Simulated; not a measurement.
**SCF log, FeSe**

We look at FeSe: an experimental structure (space group P6_3/mmc, primitive cell doubled), with 8 atoms per cell. Source: COD entry 9015076; the sample's temperature and pressure aren't taken into account, and it need not be the stable phase.

Computed with DFT, PBEsol, PAW, plane waves, scalar-relativistic in a development build ahead of 0.2.0.

Input:

```yaml
crystal:
  lattice:
    - [3.63600071, 0.0, 0.0]
    - [-1.81800035, 3.14886898, 0.0]
    - [0.0, 0.0, 11.892]
  atoms:
    - { symbol: Fe, position: [0.0, 0.0, 0.0], spin: 4.0, spin_axis: [0.695, 0.0, 3.939] }
    - { symbol: Fe, position: [0.0, 0.0, 0.5], spin: 4.0, spin_axis: [0.695, 0.0, 3.939] }
    - { symbol: Fe, position: [0.0, 0.0, 0.25], spin: 4.0, spin_axis: [0.695, 0.0, -3.939] }
    - { symbol: Fe, position: [0.0, 0.0, 0.75], spin: 4.0, spin_axis: [0.695, 0.0, -3.939] }
    - { symbol: Se, position: [0.3333333, 0.6666667, 0.125] }
    - { symbol: Se, position: [0.3333333, 0.6666667, 0.625] }
    - { symbol: Se, position: [0.6666667, 0.3333333, 0.375] }
    - { symbol: Se, position: [0.6666667, 0.3333333, 0.875] }
hamiltonian:
  xc: pbesol
  pseudopotentials: { kind: paw }
  noncollinear_xc: multicollinear
basis:
  ecutwfc: 420
kpoints:
  mp_grid: { grid: [4, 4, 1] }
scf:
  occupations: { method: fermi_dirac, width: 0.1 }
  lower_state_search: "off"
  max_iter: 150
output:
  forces: true
  stress: true
  write_density: true
  write_potential: true
  elf: true
  volumetric_format: npy
magnetization:
  noncollinear: true
```

Launched as:
```sh
dft run input.yaml --threads 4 --pin off --max-ram 9216MiB --backend cpu --events-out ev --progress --plain --runs-dir out
```

Program output, abridged:

```
Pseudopotentials: kind: paw
Pseudopotential: Fe, paw, valence charge 16, recommended cutoff 420 eV (normal), Fe.paw
Pseudopotential: Se, paw, valence charge 16, recommended cutoff 420 eV (normal), Se.paw
Functional definition: PBEsol
Crystal: 8 atoms, lattice volume = 136.155 Å³
Basis set: ecut = 420 eV, 2631 PW (Γ), exchange–correlation on 50×50×160 points (8 copies of the dense FFT grid, shifted against one another)
Bands: 154, of which v1, the nominal top of the filled ones, is band 128 counted from 1 (127 counted from 0)
Symmetry: 48 space group operations + 48 with time reversal
Moments: of one size on atoms that these operations exchange, one fixing the others by the rotation that the starting moments gave each, and all in one plane where the starting moments lie in one or along one axis (crystal.symmetry.detect: false holds none)
k-points: 4 of 16
Non-local potential: Fe, projectors of the file, l = 0: 3, l = 1: 2, l = 2: 3, l = 3: 1
Non-local potential: Se, projectors of the file, l = 0: 2, l = 1: 2, l = 2: 3, l = 3: 1
PAW frozen core: Fe, regenerated for the run's functional, and the local potential with it (the file was generated under x = pbe(κ = 0.804, μ = 0.2195149727645171), c = pbe(β = 0.06672455060314922))
PAW frozen core: Se, regenerated for the run's functional, and the local potential with it (the file was generated under x = pbe(κ = 0.804, μ = 0.2195149727645171), c = pbe(β = 0.06672455060314922))
Initial density: superposition of atomic densities (chi_scale 0.1, normalization cell)
Starting moments: Σ|m| = 16 μB on 4 of 8 sites
Initial wavefunctions: pseudopotential atomic-orbital guess
Functional: x = pbesol(κ = 0.804, μ = 0.12345679012345678), c = pbesol(β = 0.046)
iter 1 solved again at ethr=2.43e-3 eV; its pass at ethr=3.10e-3 eV (dr2=3.11e0 eV) is discarded
SCF iter   1: F=—  HF=-39492.179314 eV  |F-HF|=—  |Δ(HF+E_count)|=         —  Δρ=1.00e-1  dr2=3.11e0  dr2_m=3.20e0  ethr=2.43e-3  |M|=2.23e0 ∫|m|=1.22e1 μB  |m|>n=0.0e0 m-floor=0.0e0 τ_xc=5.9e-3 mc-row=0.0e0  β_m=0.30  ⟨swp⟩=2.2  Hψ=2566  notcnv=0
preconditioner: auto → Kerker (q_TF=auto, 2.700 Å⁻¹)  [metal: Δε(μ)=0.210 eV  Ē_g=7.131 eV  σ=0.100 eV  W_gap=0.48  n_scr=52 (ndim 8)  ℏωp=23.8 eV  f_vac=0.000  D(μ)=9.61/eV (n_scr^D=96)]
spin=Noncollinear: Kerker preconditioning applied to the charge; magnetization (m_x, m_y, m_z) channels mix plain (no charge-response kernel on spin).
SCF iter   2: F=—  HF=-39492.286601 eV  |F-HF|=—  |Δ(HF+E_count)|=   1.07e-1  Δρ=6.23e-2  dr2=3.67e-1  dr2_m=1.24e0  ethr=2.43e-3  |M|=2.30e0 ∫|m|=1.26e1 μB  |m|>n=0.0e0 m-floor=0.0e0 τ_xc=1.1e-2 mc-row=0.0e0  β_m=0.30  ⟨swp⟩=2.5  Hψ=858  notcnv=0
SCF iter   3: F=—  HF=-39492.537732 eV  |F-HF|=—  |Δ(HF+E_count)|=   2.51e-1  Δρ=4.89e-2  dr2=2.42e-1  dr2_m=7.67e-1  ethr=2.87e-4  |M|=2.27e0 ∫|m|=1.25e1 μB  |m|>n=0.0e0 m-floor=0.0e0 τ_xc=1.5e-2 mc-row=0.0e0  β_m=0.30  ⟨swp⟩=2.0  Hψ=764  notcnv=0  defer=8
SCF iter   4: F=—  HF=-39492.650807 eV  |F-HF|=—  |Δ(HF+E_count)|=   1.13e-1  Δρ=3.19e-2  dr2=5.53e-2  dr2_m=3.27e-1  ethr=1.89e-4  |M|=2.28e0 ∫|m|=1.26e1 μB  |m|>n=0.0e0 m-floor=0.0e0 τ_xc=2.0e-2 mc-row=0.0e0  β_m=1.00  ⟨swp⟩=2.0  Hψ=900  notcnv=0  defer=8
SCF iter   5: F=—  HF=-39492.720356 eV  |F-HF|=—  |Δ(HF+E_count)|=   6.95e-2  Δρ=2.79e-2  dr2=1.66e-2  dr2_m=2.44e-1  ethr=4.32e-5  |M|=2.24e0 ∫|m|=1.25e1 μB  |m|>n=0.0e0 m-floor=0.0e0 τ_xc=3.6e-2 mc-row=0.0e0  β_m=0.30  ⟨swp⟩=2.0  Hψ=853  notcnv=0  defer=8
SCF iter   6: F=—  HF=-39492.762589 eV  |F-HF|=—  |Δ(HF+E_count)|=   4.22e-2  Δρ=2.19e-2  dr2=3.64e-3  dr2_m=1.50e-1  ethr=1.29e-5  |M|=2.23e0 ∫|m|=1.24e1 μB  |m|>n=0.0e0 m-floor=0.0e0 τ_xc=3.2e-2 mc-row=0.0e0  β_m=0.30  ⟨swp⟩=2.0  Hψ=1203  notcnv=0  defer=14
SCF iter   7: F=—  HF=-39492.787068 eV  |F-HF|=—  |Δ(HF+E_count)|=   2.45e-2  Δρ=1.77e-2  dr2=5.12e-3  dr2_m=9.82e-2  ethr=2.84e-6  |M|=2.21e0 ∫|m|=1.24e1 μB  |m|>n=0.0e0 m-floor=0.0e0 τ_xc=3.0e-2 mc-row=0.0e0  β_m=0.30  ⟨swp⟩=2.0  Hψ=1107  notcnv=0  defer=14
Mixer restart at iter 7: flushing history
spin-set hold released at iteration 7 (site moments contracting): the magnetisation degrees of freedom join the quasi-Newton model from the next iteration; the mixer history was flushed
SCF iter   8: F=—  HF=-39492.801205 eV  |F-HF|=—  |Δ(HF+E_count)|=   1.41e-2  Δρ=1.40e-2  dr2=2.75e-3  dr2_m=6.15e-2  ethr=2.84e-6  |M|=2.20e0 ∫|m|=1.24e1 μB  |m|>n=0.0e0 m-floor=0.0e0 τ_xc=3.0e-2 mc-row=0.0e0  β_m=0.62  ⟨swp⟩=2.2  Hψ=895  notcnv=0  defer=14
SCF iter   9: F=—  HF=-39492.823088 eV  |F-HF|=—  |Δ(HF+E_count)|=   2.19e-2  Δρ=2.45e-3  dr2=8.19e-3  dr2_m=2.21e-3  ethr=2.15e-6  |M|=2.15e0 ∫|m|=1.22e1 μB  |m|>n=0.0e0 m-floor=0.0e0 τ_xc=3.1e-2 mc-row=0.0e0  β_m=0.64  ⟨swp⟩=2.0  Hψ=1178  notcnv=0  defer=14
SCF iter  10: F=—  HF=-39492.822335 eV  |F-HF|=—  |Δ(HF+E_count)|=   7.53e-4  Δρ=1.42e-3  dr2=1.37e-3  dr2_m=2.99e-4  ethr=2.15e-6  |M|=2.14e0 ∫|m|=1.22e1 μB  |m|>n=0.0e0 m-floor=0.0e0 τ_xc=3.2e-2 mc-row=0.0e0  β_m=0.70  ⟨swp⟩=2.0  Hψ=1141  notcnv=0  defer=14
SCF iter  11: F=—  HF=-39492.822327 eV  |F-HF|=—  |Δ(HF+E_count)|=   7.93e-6  Δρ=7.18e-4  dr2=1.44e-4  dr2_m=1.93e-4  ethr=1.07e-6  |M|=2.12e0 ∫|m|=1.22e1 μB  |m|>n=0.0e0 m-floor=0.0e0 τ_xc=3.1e-2 mc-row=0.0e0  β_m=0.85  ⟨swp⟩=2.0  Hψ=760  notcnv=0  defer=14
SCF iter  12: F=—  HF=-39492.822707 eV  |F-HF|=—  |Δ(HF+E_count)|=   3.80e-4  Δρ=6.00e-4  dr2=1.74e-5  dr2_m=1.19e-4  ethr=1.13e-7  |M|=1.96e0 ∫|m|=1.22e1 μB  |m|>n=0.0e0 m-floor=0.0e0 τ_xc=3.2e-2 mc-row=0.0e0  β_m=0.24  ⟨swp⟩=2.2  Hψ=1151  notcnv=0  defer=14
SCF iter  13: F=—  HF=-39492.822954 eV  |F-HF|=—  |Δ(HF+E_count)|=   2.46e-4  Δρ=5.58e-4  dr2=5.63e-6  dr2_m=1.01e-4  ethr=1.36e-8  |M|=1.87e0 ∫|m|=1.22e1 μB  |m|>n=0.0e0 m-floor=0.0e0 τ_xc=3.2e-2 mc-row=0.0e0  β_m=0.42  ⟨swp⟩=2.8  Hψ=1207  notcnv=0  defer=14
SCF iter  14: F=—  HF=-39492.823456 eV  |F-HF|=—  |Δ(HF+E_count)|=   5.02e-4  Δρ=4.95e-4  dr2=1.20e-5  dr2_m=8.19e-5  ethr=4.40e-9  |M|=1.61e0 ∫|m|=1.22e1 μB  |m|>n=0.0e0 m-floor=0.0e0 τ_xc=3.0e-2 mc-row=0.0e0  β_m=0.76  ⟨swp⟩=3.5  Hψ=1383  notcnv=0  defer=14
SCF iter  15: F=—  HF=-39492.824054 eV  |F-HF|=—  |Δ(HF+E_count)|=   5.98e-4  Δρ=5.58e-4  dr2=3.14e-5  dr2_m=1.24e-4  ethr=4.40e-9  |M|=1.16e0 ∫|m|=1.22e1 μB  |m|>n=0.0e0 m-floor=0.0e0 τ_xc=2.9e-2 mc-row=0.0e0  β_m=0.98  ⟨swp⟩=3.5  Hψ=1797  notcnv=0  defer=14
SCF iter  16: F=—  HF=-39492.824567 eV  |F-HF|=—  |Δ(HF+E_count)|=   5.13e-4  Δρ=5.73e-4  dr2=7.85e-5  dr2_m=1.81e-4  ethr=4.40e-9  |M|=7.19e-1 ∫|m|=1.22e1 μB  |m|>n=0.0e0 m-floor=0.0e0 τ_xc=2.1e-2 mc-row=0.0e0  β_m=0.94  ⟨swp⟩=4.0  Hψ=1726  notcnv=0  defer=14
SCF iter  17: F=—  HF=-39492.824845 eV  |F-HF|=—  |Δ(HF+E_count)|=   2.78e-4  Δρ=3.78e-4  dr2=1.51e-4  dr2_m=5.31e-5  ethr=4.40e-9  |M|=4.87e-1 ∫|m|=1.22e1 μB  |m|>n=0.0e0 m-floor=0.0e0 τ_xc=1.6e-2 mc-row=0.0e0  β_m=0.48  ⟨swp⟩=3.5  Hψ=1400  notcnv=0  defer=14
SCF iter  18: F=—  HF=-39492.825018 eV  |F-HF|=—  |Δ(HF+E_count)|=   1.73e-4  Δρ=3.69e-4  dr2=5.42e-5  dr2_m=4.68e-5  ethr=4.40e-9  |M|=2.35e-1 ∫|m|=1.22e1 μB  |m|>n=0.0e0 m-floor=0.0e0 τ_xc=3.5e-3 mc-row=0.0e0  β_m=0.68  ⟨swp⟩=3.5  Hψ=1503  notcnv=0  defer=14
SCF iter  19: F=—  HF=-39492.825044 eV  |F-HF|=—  |Δ(HF+E_count)|=   2.54e-5  Δρ=2.72e-4  dr2=2.84e-6  dr2_m=2.47e-5  ethr=4.40e-9  |M|=1.00e-1 ∫|m|=1.22e1 μB  |m|>n=0.0e0 m-floor=0.0e0 τ_xc=2.2e-3 mc-row=0.0e0  β_m=0.83  ⟨swp⟩=3.0  Hψ=1373  notcnv=0  defer=14
SCF iter  20: F=—  HF=-39492.825061 eV  |F-HF|=—  |Δ(HF+E_count)|=   1.70e-5  Δρ=1.35e-4  dr2=1.42e-5  dr2_m=5.78e-6  ethr=2.22e-9  |M|=2.72e-2 ∫|m|=1.22e1 μB  |m|>n=0.0e0 m-floor=0.0e0 τ_xc=6.0e-4 mc-row=0.0e0  β_m=0.70  ⟨swp⟩=3.0  Hψ=1345  notcnv=0  defer=14
SCF iter  21: F=—  HF=-39492.825062 eV  |F-HF|=—  |Δ(HF+E_count)|=   1.31e-6  Δρ=4.83e-5  dr2=7.06e-7  dr2_m=1.08e-6  ethr=2.22e-9  |M|=2.11e-2 ∫|m|=1.22e1 μB  |m|>n=0.0e0 m-floor=0.0e0 τ_xc=3.2e-4 mc-row=0.0e0  β_m=0.54  ⟨swp⟩=2.0  Hψ=1129  notcnv=0  defer=14
SCF iter  22: F=—  HF=-39492.825222 eV  |F-HF|=—  |Δ(HF+E_count)|=   1.60e-4  Δρ=1.26e-3  dr2=1.56e-7  dr2_m=4.93e-4  ethr=5.51e-10  |M|=7.01e-3 ∫|m|=1.22e1 μB  |m|>n=0.0e0 m-floor=0.0e0 τ_xc=4.0e-3 mc-row=0.0e0  β_m=0.54  ⟨swp⟩=2.5  Hψ=1154  notcnv=0  defer=14
SCF iter  23: F=—  HF=-39492.825063 eV  |F-HF|=—  |Δ(HF+E_count)|=   1.59e-4  Δρ=9.98e-5  dr2=1.14e-7  dr2_m=3.25e-6  ethr=7.81e-11  |M|=5.44e-3 ∫|m|=1.22e1 μB  |m|>n=0.0e0 m-floor=0.0e0 τ_xc=4.2e-4 mc-row=0.0e0  β_m=0.77  ⟨swp⟩=12.2  Hψ=3735  notcnv=0
SCF iter  24: F=-39492.825062 eV  HF=-39492.825062 eV  |F-HF|=5.97e-8  |Δ(HF+E_count)|=   8.88e-7  Δρ=7.79e-6  dr2=8.99e-8  dr2_m=7.52e-9  ethr=7.81e-11  |M|=1.05e-4 ∫|m|=1.22e1 μB  |m|>n=0.0e0 m-floor=0.0e0 τ_xc=6.1e-6 mc-row=0.0e0  ⟨swp⟩=8.8  Hψ=4083  notcnv=0
SCF 1 converged in 24 iterations: F = -39492.825062 eV  dr2 = 8.99e-8
  greatest PAW one-centre occupation: 1.002 electrons in one spin orbital (limit 2), on the Fe atom at site 1 (counted from 0), in its partial waves of l = 1
SCF converged after 24 iterations
Magnetization: |M| = 0.0001 μB,  M = (+0.0001, -0.0000, +0.0000) μB
Absolute magnetization: 12.1691 μB (∫|m|, with the PAW one-centre terms)
  site 0: m = (+0.0000, -0.0000, +2.8651) μB, |m| = 2.8651 μB  (R = 1.06 Å)
  site 1: m = (+0.0000, -0.0000, +2.8651) μB, |m| = 2.8651 μB  (R = 1.06 Å)
  site 2: m = (+0.0000, +0.0000, -2.8651) μB, |m| = 2.8651 μB  (R = 1.06 Å)
  site 3: m = (+0.0000, +0.0000, -2.8651) μB, |m| = 2.8651 μB  (R = 1.06 Å)
  site 4: m = (+0.0000, +0.0000, -0.0000) μB, |m| = 0.0000 μB  (R = 1.06 Å)
  site 5: m = (+0.0000, +0.0000, -0.0000) μB, |m| = 0.0000 μB  (R = 1.06 Å)
  site 6: m = (+0.0000, -0.0000, -0.0000) μB, |m| = 0.0000 μB  (R = 1.06 Å)
  site 7: m = (+0.0000, -0.0000, -0.0000) μB, |m| = 0.0000 μB  (R = 1.06 Å)
Free energy (F): -39492.825062 eV
Harris-Foulkes:  -39492.825062 eV  (|F-HF|=5.97e-8)
Internal energy: -39492.496535 eV  (E = F + TS)
E sigma→0 (E₀):  -39492.660799 eV
Entropy (-TS):   -0.328527 eV (-41.066 meV/atom)
Fermi energy:    13.152746 eV
--- Per-component energies (eV) ---
  E_band       = -2487.594326
  E_kinetic    = 1858.439447
  E_local      = -18485.183386  (includes V_loc(G=0)·N_el)
  E_nonlocal   = -1454.663933
  E_hartree    = 8463.430976
  E_xc         = -872.632419
  E_vxc        = -986.139442  (∫ρ·V_xc dr)
  E_paw        = -12829.566482  (= ΣΔE_a)
  E_vpaw       = -346.875209  (= ΣTr[D̂ρ^β])
  E_aug_tail   = 0.001107  (compensation charges beyond the density's cutoff)
  E_ewald      = -16177.072453
  E_core_change = 4.750608  (= ΣΔE_core)
  E_smearing   = -0.328527  (= −TS)
  E_closure    = 0.000000  (closes the sum)
  Σ components = -39492.825062   (vs F -39492.825062, Δ=0.00e0)
--- Forces (eV/Å), atoms counted from 1 ---
  atom   1  Fe    -0.00000000    -0.00000000     0.00000000
  atom   2  Fe     0.00000000     0.00000000     0.00000000
  atom   3  Fe     0.00000000     0.00000000     0.00000000
  atom   4  Fe    -0.00000000     0.00000000     0.00000000
  atom   5  Se    -0.00000000    -0.00000000    -0.00000000
  atom   6  Se    -0.00000000    -0.00000000     0.00000000
  atom   7  Se     0.00000000     0.00000000     0.00000000
  atom   8  Se     0.00000000     0.00000000    -0.00000000
  max |Σ_I F_I| component: 9.25e-18 eV/Å
--- Stress (GPa, compression-positive) ---
       -5.249537       0.000000       0.000000
        0.000000      -5.249537       0.000000
        0.000000       0.000000      -7.203232
  P = ⅓ Tr σ = -5.9008 GPa (-59.008 kbar)
--- Band table (eV) ---
k-point 0: bands = ["-75.4910", "-75.4910", "-75.4910", "-75.4910", "-72.2725", "-72.2725", "-72.2724", "-72.2724", "-41.7013", "-41.7013", "-41.7013", "-41.7013", "-41.7013", "-41.7013", "-41.7013", "-41.7013", "-41.6705", "-41.6705", "-41.6704", "-41.6704", "-38.5493", "-38.5493", "-38.5491", "-38.5491", "-38.5379", "-38.5379", "-38.5379", "-38.5379", "-38.5379", "-38.5379", "-38.5379", "-38.5379", "-35.1648", "-35.1648", "-35.1648", "-35.1648", "-35.1646", "-35.1646", "-35.1646", "-35.1646", "-35.1644", "-35.1644", "-35.1644", "-35.1644", "-35.1642", "-35.1642", [...]
k-point 1: bands = ["-75.4909", "-75.4909", "-75.4909", "-75.4909", "-72.2723", "-72.2723", "-72.2723", "-72.2723", "-41.7034", "-41.7034", "-41.7034", "-41.7034", "-41.7018", "-41.7018", "-41.7018", "-41.7018", "-41.6703", "-41.6703", "-41.6702", "-41.6702", "-38.5491", "-38.5491", "-38.5490", "-38.5490", "-38.5405", "-38.5405", "-38.5405", "-38.5405", "-38.5386", "-38.5386", "-38.5386", "-38.5386", "-35.1645", "-35.1645", "-35.1645", "-35.1645", "-35.1645", "-35.1645", "-35.1645", "-35.1645", "-35.1642", "-35.1642", "-35.1641", "-35.1641", "-35.1639", "-35.1639", [...]
k-point 2: bands = ["-75.4908", "-75.4908", "-75.4908", "-75.4908", "-72.2722", "-72.2722", "-72.2722", "-72.2722", "-41.7055", "-41.7055", "-41.7055", "-41.7055", "-41.7024", "-41.7024", "-41.7024", "-41.7024", "-41.6701", "-41.6701", "-41.6700", "-41.6700", "-38.5490", "-38.5490", "-38.5488", "-38.5488", "-38.5431", "-38.5431", "-38.5431", "-38.5431", "-38.5394", "-38.5394", "-38.5394", "-38.5394", "-35.1648", "-35.1648", "-35.1645", "-35.1645", "-35.1644", "-35.1644", "-35.1641", "-35.1641", "-35.1636", "-35.1636", "-35.1635", "-35.1635", "-35.1635", "-35.1635", [...]
k-point 3: bands = ["-75.4908", "-75.4908", "-75.4908", "-75.4908", "-72.2722", "-72.2722", "-72.2722", "-72.2722", "-41.7047", "-41.7047", "-41.7047", "-41.7047", "-41.7032", "-41.7032", "-41.7032", "-41.7032", "-41.6701", "-41.6701", "-41.6700", "-41.6700", "-38.5490", "-38.5490", "-38.5488", "-38.5488", "-38.5422", "-38.5422", "-38.5422", "-38.5422", "-38.5403", "-38.5403", "-38.5403", "-38.5403", "-35.1645", "-35.1645", "-35.1643", "-35.1643", "-35.1642", "-35.1642", "-35.1640", "-35.1640", "-35.1639", "-35.1639", "-35.1638", "-35.1638", "-35.1637", "-35.1637", [...]
```

The mesh is too coarse to rank close states of a metal with certainty: differences of some tens of meV/atom may change, at times in sign.

The run took 22 s on 4 threads of Intel(R) Xeon(R) Platinum 8375C CPU @ 2.90GHz, with other jobs on the host, peak memory 1.1 GiB.
